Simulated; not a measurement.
**ZrH: what symmetry allows forces and stress to be**

```
Zr H
1.0
     3.24279    0.00000    0.00000
     0.00000    3.24279    0.00000
     0.00000    0.00000    4.94800
Zr H
2 2
Cartesian
  0.0000 1.8464 0.0000
  1.6214 0.0000 2.4740
  0.0000 0.0000 3.7110
  0.0000 0.0000 1.2370
```

Level of theory: DFT PBE, scalar-relativistic, plane waves, PAW.

Settings: cutoff 420 eV, Γ-centred mesh 12×12×8 on the computed 4-atom cell, Gaussian smearing of 0.10 eV; no spin polarisation.

This distorted cell has space group Pmm2, with 4 operations.

Problem. Without a calculation: in which directions can each atom feel a force?

Solution. A force must be left unchanged by every operation that keeps its atom in place, so it lies in the space that those operations leave fixed. Atoms that the group maps onto each other feel forces of one size.
| atom | site symmetry | operations at the site | equivalent to atom | allowed force (Cartesian) |
| --- | --- | --- | --- | --- |
| Zr1 | mm2 | 4 | 1 | along (0.00, 1.00, 0.00) |
| Zr2 | mm2 | 4 | 2 | along (0.00, 1.00, 0.00) |
| H3 | m.. | 2 | 3 | in the plane normal to (1.00, 0.00, 0.00) |
| H4 | m.. | 2 | 3 | in the plane normal to (1.00, 0.00, 0.00) |

That leaves 4 independent force components of 12, tied by 1 condition that the forces sum to zero, so 3 remain. A relaxation in this cell that keeps the symmetry moves the atoms in these directions alone.

Problem. And the stress tensor?

Solution. It must be invariant under the point group, which leaves 3 independent components: yz, xz, xy vanish.

Problem. Do the computed values obey this?

Solution. Yes. Forces (eV/Å):
```
Zr1  0.000 -2.363  0.000
Zr2  0.000  0.431  0.000
H3   0.000  0.966 -0.438
H4   0.000  0.966  0.438
```

Stress (GPa, compression positive, xx yy zz yz xz xy): 0.14 3.89 5.38 0.00 0.00 0.00. The program imposes the same operations on density, forces and stress, so this confirms the analysis and is no independent test of the calculation.

The PBE single point behind this (4 atoms in its input) took 21 s of wall time on one thread (processor not recorded). Command: `dft run input.yaml --threads 1 --pin off --max-ram 1331MiB --backend cpu --events-out ev --progress --plain --runs-dir out`. The program was a development build.
